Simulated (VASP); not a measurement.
Crystal: Na3Bi.

```
Bi Na
1.0
     5.44800    0.00000    0.00000
    -2.72400    4.71811    0.00000
     0.00000    0.00000    9.65500
Bi Na
2 6
Direct
  0.66667 0.33333 0.75000
  0.33333 0.66667 0.25000
  0.66667 0.33333 0.41700
  0.33333 0.66667 0.91700
  0.66667 0.33333 0.08300
  0.33333 0.66667 0.58300
  0.00000 0.00000 0.75000
  0.00000 0.00000 0.25000
```

* Program: VASP 6.6.1
* Task: relaxation of cell and atoms
* Functional: LDA
* Potentials or basis: VASP PAW LDA potentials, release 64 (Bi_d, Na_pv)
* Cutoff: 600 eV
* k mesh: 5 × 5 × 3
* Occupations: fermi-dirac, width 0.05 eV
* Spin: no spin polarisation

At the start: pressure -1.3 GPa; volume 31.02 Å³/atom.

Problem. How do energy, volume and symmetry change on relaxing?

Solution. Over 4 steps the energy falls by 9.9 meV/atom and the volume is 28.82 Å³/atom (-7.1 %); space group P6_3/mmc (No. 194, to 0.05 Å).

The path:
```tsv
step	energy change (eV)	largest force (eV/Å)	pressure (GPa)	volume (Å³)
1	0.0000	0.0162	-1.34	248.17
2	-0.0594	0.0039	-0.71	238.99
3	-0.0788	0.0079	-0.02	230.88
4	-0.0788	0.0084	-0.01	230.54
```

Final structure:
```xyz
8
Lattice="5.3080 0.0000 0.0000 -2.6540 4.5969 0.0000 0.0000 0.0000 9.4483" Properties=species:S:1:pos:R:3 pbc="T T T"
Bi    2.6540    1.5323    7.0862
Bi    0.0000    3.0646    2.3621
Na    2.6540    1.5323    3.9414
Na    0.0000    3.0646    8.6655
Na    2.6540    1.5323    0.7827
Na    0.0000    3.0646    5.5068
Na    5.3080    0.0000    7.0862
Na   -2.6540    4.5969    2.3621
```

Cost: the LDA cell relaxation behind this (8 atoms in its input) took 4.9 min (wall time) on one MPI rank of Intel Xeon Platinum 8259CL (Skylake/Cascade Lake). The command was `mpirun -np 1 vasp_std > vasp.out`. The host was shared with other jobs.
